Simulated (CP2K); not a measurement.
Runs of CP2K 2026.2 on YTe. The structure is cubic, space group Fm-3m (No. 225). The conventional cell has a = 6.080 Å, b = 6.080 Å, c = 6.080 Å, α = 90.00°, β = 90.00°, γ = 90.00°. Te (site symmetry m-3m) has 6 Y at 3.04 Å as nearest neighbours. Y (site symmetry m-3m) is surrounded by 6 Te at 3.04 Å. 

```tsv
task	level	potentials or basis	cell	smearing	EPS_DEFAULT	NGRIDS	points a segment of the path (NPOINTS)	bands added on the path	CUTOFF of the grids	gap on the mesh (eV)	pressure (GPa)	V0 of scaled cells (Å³/atom)	B0 (GPa)
band structure	TASK	POTENTIAL_UZH Te GTH-SCAN-q6, Y GTH-SCAN-q11; TZVP-MOLOPT-SCAN-GTH basis	as given	fermi-dirac 0.05 eV	1.0E-9	5	8	2	675 Ry	none	(b)	-	-
equation of state	r2SCAN	POTENTIAL_UZH Te GTH-SCAN-q6, Y GTH-SCAN-q11; TZVP-MOLOPT-SCAN-GTH basis	as given	fermi-dirac 0.0259 eV	1.0E-9	5	-	-	675 Ry	-	-	29.23	(a)
band structure	LDA	GTH_POTENTIALS Te GTH-PADE-q6, Y GTH-PADE-q11; TZVP-MOLOPT-PBE-GTH basis	as given	fermi-dirac 0.05 eV	1.0E-9	5	6	6	450 Ry	none	-1.9	-	-
single point	PBEsol	POTENTIAL_UZH Te GTH-PBE-q6, Y GTH-PBE-q11; TZVP-MOLOPT-PBE-GTH basis	atoms moved at random, drawn with an rms of 0.05 Å	fermi-dirac 0.05 eV	1.0E-10	4	-	-	450 Ry	none	1.5	-	-
band structure	r2SCAN	POTENTIAL_UZH Te GTH-SCAN-q6, Y GTH-SCAN-q11; TZVP-MOLOPT-SCAN-GTH basis	as given	fermi-dirac 0.05 eV	1.0E-10	4	10	4	675 Ry	none	2.9	-	-
band structure	SCAN	POTENTIAL_UZH Te GTH-SCAN-q6, Y GTH-SCAN-q11; TZVP-MOLOPT-SCAN-GTH basis	as given	fermi-dirac 0.1 eV	1.0E-9	4	10	6	675 Ry	none	2.7	-	-
band structure	PBEsol	POTENTIAL_UZH Te GTH-PBE-q6, Y GTH-PBE-q11; TZVP-MOLOPT-PBE-GTH basis	as given	fermi-dirac 0.1 eV	1.0E-10	4	8	2	450 Ry	none	(c)	-	-
equation of state	PBEsol	POTENTIAL_UZH Te GTH-PBE-q6, Y GTH-PBE-q11; TZVP-MOLOPT-PBE-GTH basis	as given	fermi-dirac 0.05 eV	1.0E-10	4	-	-	450 Ry	-	-	28.54	68
```

Alike in all rows: no spin polarisation; k mesh 8 × 8 × 8.

Problem. Fill in the values left out.

Solution. (a) 67; (b) 7.3; (c) 1.1.

Caveats: the basis of atomic orbitals isn't converged, which shifts pressures, moduli and gaps; spin-orbit coupling is left out, which moves the levels of the heavy elements (some runs); the potentials were made for another functional, which shifts forces and pressure (some runs); with these potentials and basis sets, volumes of gold and of layered tellurides can stand 1.5 % and more from those of plane-wave programs (some runs).

A k mesh can miss the band edges, and the runs leave out spin-orbit coupling on Te, Y.

A gap of «none» marks a metal or a gap under the smearing width.

Time and hardware: 8 timed runs behind this (inputs of 2 atoms) needed 40 s to 20 min of wall time each (median 2.5 min), on one thread of Arm Neoverse V1 or Arm Neoverse V2. Among them: LDA band structure, 40 s; PBEsol band structure, 53 s; TASK band structure, 2.1 min; r2SCAN band structure, 2.9 min; PBEsol equation of state, 6.8 min; r2SCAN equation of state, 20 min. The times give a sense of scale, and aren't a controlled comparison. The hosts were shared with other jobs, which can slow a run.
